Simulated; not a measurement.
Ni3Ge: do energies and stresses tell the same story?

The calculation used an electronic-structure code, DFT PBE, scalar-relativistic, plane waves, PAW.

Plane waves to 420 eV, a k mesh through Γ of 12×12×12 on the computed 4-atom cell and Gaussian smearing (0.10 eV); no spin polarisation.

Relaxed cell: Pm-3m, a = 3.578 Å, b = 3.578 Å, c = 3.578 Å, α = 90.00°, β = 90.00°, γ = 90.00°, 4 atoms in the primitive cell. Whether it is the stable form of this composition wasn't checked.

Energies at zero smearing and pressures from the stress tensor, at volumes with shape and atoms relaxed:
| V (Å³/atom) | E − E(first) (meV/atom) | P (GPa) |
| --- | --- | --- |
| 10.077 | 0.00 | 33.21 |
| 10.420 | -59.45 | 22.59 |
| 10.764 | -98.04 | 13.70 |
| 11.107 | -119.16 | 6.25 |
| 11.451 | -125.64 | 0.00 |
| 11.794 | -119.83 | -5.23 |
| 12.138 | -103.75 | -9.61 |
| 12.596 | -69.19 | -14.35 |

Q: Check P = −dE/dV between neighbouring volumes, and get the bulk modulus from the pressures alone.

A: With 1 eV/Å³ = 160.2 GPa:
```json
{"middle V (Å³/atom)": "10.248", "−ΔE/ΔV (GPa)": "27.727", "mean P (GPa)": "27.899"}
{"middle V (Å³/atom)": "10.592", "−ΔE/ΔV (GPa)": "18.001", "mean P (GPa)": "18.146"}
{"middle V (Å³/atom)": "10.935", "−ΔE/ΔV (GPa)": "9.848", "mean P (GPa)": "9.975"}
{"middle V (Å³/atom)": "11.279", "−ΔE/ΔV (GPa)": "3.021", "mean P (GPa)": "3.124"}
{"middle V (Å³/atom)": "11.622", "−ΔE/ΔV (GPa)": "-2.707", "mean P (GPa)": "-2.617"}
{"middle V (Å³/atom)": "11.966", "−ΔE/ΔV (GPa)": "-7.503", "mean P (GPa)": "-7.424"}
{"middle V (Å³/atom)": "12.367", "−ΔE/ΔV (GPa)": "-12.089", "mean P (GPa)": "-11.981"}
```

The two differ by 0.17 GPa at most. The mean of two end pressures misses the average over a step by about ΔV² P″/12, up to 0.15 GPa here; with that taken off 0.02 GPa remains. Around V = 11.451 Å³/atom, the two neighbours give B = −V ΔP/ΔV = 11.451 × 11.48 / 0.687 = 191.4 GPa, against B0 = 190.2 GPa from the Birch–Murnaghan fit of the energies.

A ferromagnetic start lost its moments in a first run, so spin was left out; other magnetic orders weren't tried.

Energies and stresses do tell the same story. The mean pressure lies above the energy slope in every interval, as expected for a convex P(V) curve, and the 0.02 GPa left after the curvature correction leaves little room for Pulay stress from an incomplete plane-wave basis. The two bulk moduli, 191.4 and 190.2 GPa, agree accordingly.

The pressure changes more steeply in compression than in expansion. Squeezing the cell raises the kinetic energy of the electrons and the Pauli repulsion between overlapping shells rapidly, whereas the cohesion from Ni d states and their hybridisation with Ge p states fades more gradually as the atoms move apart. The same hybridisation probably helps to suppress the ferromagnetism of elemental Ni, and the loss of the moments fits the known paramagnetism of Ni3Ge.

Because both routes differentiate the same energy surface, their agreement can't reveal an error of the functional in the lattice constant or stiffness.

Wall time of the runs with 4 atoms in the input, where recorded: PBE single point (8 runs), 7.2 to 55 s each; PBE cell relaxation, 36 s. They ran on one thread of Arm Neoverse V1. Launch command: `dft run input.yaml --threads 1 --pin off --max-ram 2560MiB --backend cpu --events-out ev --progress --plain --runs-dir out`. Each time covers all that its run computed. The hosts were shared with other jobs. The program was a development build.
